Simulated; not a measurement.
TiClO:

```xyz
6
Lattice="3.3800 0.0000 0.0000 0.0000 3.7900 0.0000 0.0000 0.0000 8.0300" Properties=species:S:1:pos:R:3 pbc="T T T"
Ti    1.6900    0.0000    7.0503
Ti    0.0000    1.8950    0.9797
Cl    0.0000    0.0000    5.4604
Cl    1.6900    1.8950    2.5696
O     0.0000    0.0000    0.5220
O     1.6900    1.8950    7.5080
```

* Program: an electronic-structure code
* Task: relaxation of cell and atoms
* Functional: PBEsol
* Dispersion: D4
* Potentials or basis: built-in PAW
* Cutoff: 420 eV (not typed: the program's choice for these potentials)
* k mesh: 8 × 7 × 4
* Occupations: fermi-dirac, width 0.05 eV
* Spin: no spin polarisation

At the start: volume 17.14 Å³/atom.

Where does the relaxation end?

It ends after 14 steps and the volume is 15.64 Å³/atom (-8.8 %); space group Pmmn (No. 59, to 0.05 Å).

Step by step:
```
step  energy change (eV)  largest force (eV/Å)  volume (Å³)
   1              0.0000                1.8443       102.87
   2             -0.3672                0.5480        97.85
   3             -0.4532                0.3458        95.03
   4             -0.5125                0.2929        95.86
   5             -0.6129                0.6451        97.90
   6             -0.6728                0.5903        96.59
   7             -0.7077                0.1994        94.66
   8             -0.7168                0.0472        94.11
   9             -0.7172                0.0139        94.44
  10             -0.7171                0.0018        94.49
  11             -0.7122                0.0023        94.49
  12             -0.7133                0.0056        94.02
  13             -0.7137                0.0019        93.85
  14             -0.7126                0.0019        93.85
```

Final structure:
```
CELL_PARAMETERS angstrom
3.19500 0.00000 0.00000
0.00000 3.94280 0.00000
0.00000 0.00000 7.45031
ATOMIC_POSITIONS crystal
Ti 0.50000 0.00000 0.90637
Ti 0.00000 0.50000 0.09363
Cl 0.00000 0.00000 0.66902
Cl 0.50000 0.50000 0.33098
O 0.00000 0.00000 0.08340
O 0.50000 0.50000 0.91660
```

Caveat: the plane-wave basis is chosen anew once the cell has moved, so the energies of steps on either side of that aren't comparable; the PAW data sets come from PBE, with cores solved anew for the run's functional, which leaves a small shift of forces and pressure.

Timing: the PBEsol+D4 cell relaxation behind this (6 atoms in its input) took 2.6 min on 2 threads of Intel Xeon at 2.5 GHz (Skylake/Cascade Lake), with a peak memory of 0.52 GiB. Command: `dft run input.yaml --threads 2 --pin off --max-ram 5632MiB --backend cpu --events-out ev --progress --plain --runs-dir out`. The host was shared with other jobs. The program was a development build.
